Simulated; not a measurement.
Computed properties of ZrCl

```
Zr Cl
1.0
     1.70500    0.98438    8.88667
    -1.70500    0.98438    8.88667
     0.00000   -1.96876    8.88667
Zr Cl
2 2
Cartesian
  0.0000 0.0000 3.4018
  0.0000 0.0000 23.2582
  0.0000 0.0000 9.8855
  0.0000 0.0000 16.7745
```

Atom numbers follow the list: Zr1, Zr2, Cl3, Cl4.

The cell comes from COD entry 1530903, which wasn't checked; take it as a given geometry.

Methods: DFT, LDA, all-electron LAPW, scalar-relativistic; DFT, LDA, PAW with the program's default frozen-core files, scalar-relativistic.

For LAPW: a Γ-centred 9×9×9 k mesh, Fermi–Dirac smearing of 0.02 eV, basis error target 0.5 meV/atom, no spin polarisation. PAW takes a cutoff of 420 eV at this cell (files made with PBE, cores remade for this functional). The runs share mesh, smearing and spin set-up. Values come from LAPW unless marked.

```
Pressure at this cell                                                                                                  : -5.64 GPa
Band gap                                                                                                               : none at this level of theory (metallic, semimetallic, or a small gap that the functional closes)
Stress xx, yy, zz (compression positive)                                                                               : -3.12, -3.12, -10.70 GPa
Largest force                                                                                                          : 5.183 eV/Å on Zr1
Density of states at the Fermi level (0.2 eV bin)                                                                      : 0.34 states/eV per cell
Löwdin charges (with 0.24 e of the cell spilling out of the atomic basis, so their sizes and signs hang on that basis) : Zr1 0.36, Cl3 -0.24 e
Bader charges (from the PAW run)                                                                                       : Zr1 +0.55, Cl3 -0.55 e
Volume per atom                                                                                                        : 151.0 bohr³
```

Of two timed runs behind this (inputs of 4 atoms), the shorter took 22 s of wall time and the longer 36 s, on one thread of AMD EPYC 9R45 (Zen 5). Launch command: `dft run input.yaml --threads 1 --pin off --max-ram 4096MiB --backend cpu --events-out ev --progress --plain --runs-dir out`. The hosts were shared with other jobs. The program was a development build.
